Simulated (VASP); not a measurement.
# Al3Cu2 under changes of volume

One of the cells (14.769 Å³/atom); the others are scaled copies at fixed shape and fractional positions:

```
Cu Al
1.0
     4.11905    0.00000    0.00000
    -2.05953    3.56720    0.00000
     0.00000    0.00000    5.02584
Cu Al
2 3
Direct
  0.66667 0.33333 0.16049
  0.33333 0.66667 0.83951
  0.66667 0.33333 0.65007
  0.33333 0.66667 0.34993
  0.00000 0.00000 0.00000
```

The cell comes from a database or a generator and needn't be the stable form of this composition.

| Property | Result |
| --- | --- |
| Program | VASP 6.6.1 |
| Functional | PBE |
| Potentials or basis | VASP PAW PBE potentials, release 64 (Cu, Al) |
| Cutoff | 520 eV |
| k mesh | 8 × 8 × 6 |
| Occupations | fermi-dirac, width 0.05 eV |
| Spin | no spin polarisation |

| volume (Å³/atom) | energy over the lowest point (meV/atom) | pressure (GPa) | largest force (eV/Å) |
| --- | --- | --- | --- |
| 13.611 | 50.67 | 12.6 | 0.154 |
| 13.901 | 30.81 | 9.4 | 0.135 |
| 14.190 | ? | ? | ? |
| 14.769 | 1.40 | 1.8 | 0.088 |
| 15.059 | 0.00 | -0.2 | 0.075 |
| 15.349 | 2.05 | -2.0 | 0.062 |

What does the run at 14.190 Å³/atom give?

Energy over the lowest point 16.34 meV/atom; pressure 6.6 GPa; largest force 0.118 eV/Å.

Worked out: A Birch-Murnaghan fit of order 3 (a polynomial in V^(-2/3)) to the other rows has its minimum at 15.03 Å³/atom with B0 = V·E''(V) = 101 GPa and B' = 4.6 at fixed shape and positions, which overstates the stiffness. It gives 16.37 meV/atom at 14.190 Å³/atom, against the run's 16.34, and -dE/dV = 6.6 GPa, against 6.6.

Energies are extrapolated to zero smearing.

Cost: 6 timed runs behind this (PBE equation of state; inputs of 5 atoms) took 38 to 43 s of wall time each (median 41 s), on one MPI rank of Intel Xeon 6975P-C (Granite Rapids). Launch command: `mpirun -np 1 vasp_std > vasp.out`. The hosts were shared with other jobs, which can slow a run.
